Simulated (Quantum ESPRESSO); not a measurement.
## In2Au under changes of volume

One of the cells (22.907 Å³/atom); the others are scaled copies at fixed shape and fractional positions:

```xyz
3
Lattice="0.0000 3.2510 3.2510 3.2510 0.0000 3.2510 3.2510 3.2510 0.0000" Properties=species:S:1:pos:R:3 pbc="T T T"
Au    0.0000    0.0000    0.0000
In    4.8765    4.8765    4.8765
In    1.6255    1.6255    1.6255
```

```yaml
Program: Quantum ESPRESSO 7.5
Functional: r2SCAN
Potentials_or_basis: SG15 PBE 1.2
Cutoff: 952 eV
Density_cutoff: 3810 eV
k_mesh: 5 × 5 × 5
Occupations: fermi-dirac, width 0.05 eV
Spin: no spin polarisation
```

```csv
volume (Å³/atom),energy over the lowest point (meV/atom),pressure (GPa)
21.532,?,?
21.990,24.17,5.2
22.448,11.13,3.5
22.907,3.27,1.8
23.365,0.00,0.3
23.823,0.89,-1.1
24.281,5.37,-2.3
```

What does the run at 21.532 Å³/atom give?

Energy over the lowest point 41.40 meV/atom; pressure 6.9 GPa.

Worked out: A Birch-Murnaghan fit of order 3 (a polynomial in V^(-2/3)) to the other rows has its minimum at 23.49 Å³/atom with B0 = V·E''(V) = 71 GPa and B' = 5.0. It gives 43.04 meV/atom at 21.532 Å³/atom, against the run's 41.40, and -dE/dV = 7.7 GPa, against 6.9.

Energies are extrapolated to zero smearing.

Caveats: the potentials were made for another functional, which shifts forces and pressure.

Cost: 7 timed runs behind this (r2SCAN single point; inputs of 3 atoms) took 1.7 to 1.9 min of wall time each (median 1.7 min), on 4 MPI ranks of Intel Xeon Platinum 8488C (Sapphire Rapids). Launch command: `OMP_NUM_THREADS=1 mpirun -n 4 pw.x -nk 2 -in pw.in > pw.out`. The hosts were shared with other jobs.
